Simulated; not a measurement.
# What DFT gives for NaMgAs

```
Mg Na As
1.0
     4.45160    0.00000    0.00000
     0.00000    4.45160    0.00000
     0.00000    0.00000    7.18578
Mg Na As
2 2 2
Direct
  0.00000 0.00000 0.00000
  0.50000 0.50000 0.00000
  0.50000 0.00000 0.65390
  0.00000 0.50000 0.34610
  0.50000 0.00000 0.22340
  0.00000 0.50000 0.77660
```

Method: PBE, no spin polarisation; PAW, plane waves to 420 eV, 6×6×4 Γ-centred mesh, methfessel-paxton occupations (width 0.0968 eV), atoms fixed.

Electronic structure: The gap is 0.94 eV, direct at the points sampled. A semilocal functional usually gives too small a gap.
Band edges: Within 0.7 eV of the edges, the states project mainly on As p (94 %) below the gap and on Na s (49 %) and As s (18 %) above it.
Charges: Bader charges in e: Na +0.81, Mg +1.49, As -2.30. In the mean Mg gives up most and As takes most.
Formation energy: -0.63 eV an atom against the elements' usual phases (free molecules for gases, crystals otherwise, with no correction for O₂ or N₂), so it is bound against them; other compounds may still compete. Relaxing would lower it.
Contacts: Mg–As at 2.74 Å: least valence density 0.18 e/Å³ and ELF 0.14 there, a closed-shell (ionic or weak) contact. Na–As at 3.09 Å: least valence density 0.07 e/Å³ and ELF 0.03 there, a closed-shell (ionic or weak) contact. Mg–Mg at 3.15 Å: least valence density 0.10 e/Å³ and ELF 0.33 there. Both are smooth PAW fields, read partly inside the augmentation spheres.

Origin: a database entry at a rescaled volume.

Time and hardware: the run behind this (6 atoms in its input) needed 42 s of wall time on one thread (processor not recorded). The program was a development build.
